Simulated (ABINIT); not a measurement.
Runs of ABINIT 10.8.3 (patched build) on NbB2. It takes space group P6/mmm (No. 191, hexagonal). The conventional cell has a = 3.086 Å, b = 3.086 Å, c = 3.306 Å, α = 90.00°, β = 90.00°, γ = 120.00°. Nb (site symmetry 6/mmm) is surrounded by 12 B at 2.43 Å. Around B (site symmetry -6m2) lie 3 B at 1.78 Å. 

```tsv
level	potentials or basis	k mesh	cutoff (eV)	share of exact exchange	most SCF steps	fine-grid cutoff	mesh quality	gap on the mesh (eV)	pressure (GPa)
r2SCAN	unnamed-code NC r2SCAN	10 × 10 × 8	1415	-	-	-	not flagged	none	5.5
HSE06	SPMS NC PBE v1.0	4 × 4 × 3	707	0.5	60	-	coarse	none	-4.4
HSE06	SPMS NC PBE v1.0	4 × 4 × 3	707	0.05	60	-	coarse	none	6.7
r2SCAN	PseudoDojo NC SR PBE v0.4.1 standard	10 × 10 × 8	1333	-	-	-	not flagged	none	4.3
HSE06	SPMS NC PBE v1.0	4 × 4 × 3	707	0.15	60	-	coarse	none	(c)
HSE06	SPMS NC PBE v1.0	4 × 4 × 3	707	0.25	60	-	coarse	none	(b)
HSE06	SPMS NC PBE v1.0	4 × 4 × 3	707	0.35	60	-	coarse	none	-0.9
r2SCAN	unnamed-code PAW PBE default generated set, frozen core	10 × 10 × 8	490	-	-	979.61 eV	not flagged	none	(a)
```

Alike in all rows: task single point; no spin polarisation; cell as given; smearing fermi-dirac 0.05 eV.

Task: Estimate the missing entries.

Result: (a) 4.5; (b) 1.6; (c) 4.2.

Caveats: some runs use coarse meshes; the potentials were made for another functional, which shifts forces and pressure (some runs); exact exchange is summed on a coarse mesh, which widens gaps by tenths of an eV (some runs); Libxc's HSE differs a little from that of other programs (some runs); a meta-GGA on potentials with a model core is unreliable (some runs); the atomic spheres overlap (some runs).

A k mesh can miss the band edges, and the runs leave out spin-orbit coupling on Nb.

A gap of «none» marks a metal or a gap under the smearing width.

Wall time of the runs with 3 atoms in the input: r2SCAN single point (3 runs), 43 s to 3.9 min each on 4 MPI ranks of Arm Neoverse V1; HSE06 single point (5 runs), 2.6 to 6.5 min each on 4 MPI ranks of Arm Neoverse V2. Launch command: `mpirun --bind-to none -np 4 abinit run.abi > log 2>&1`. This isn't a like-for-like benchmark. The hosts were shared, so the times are rough.
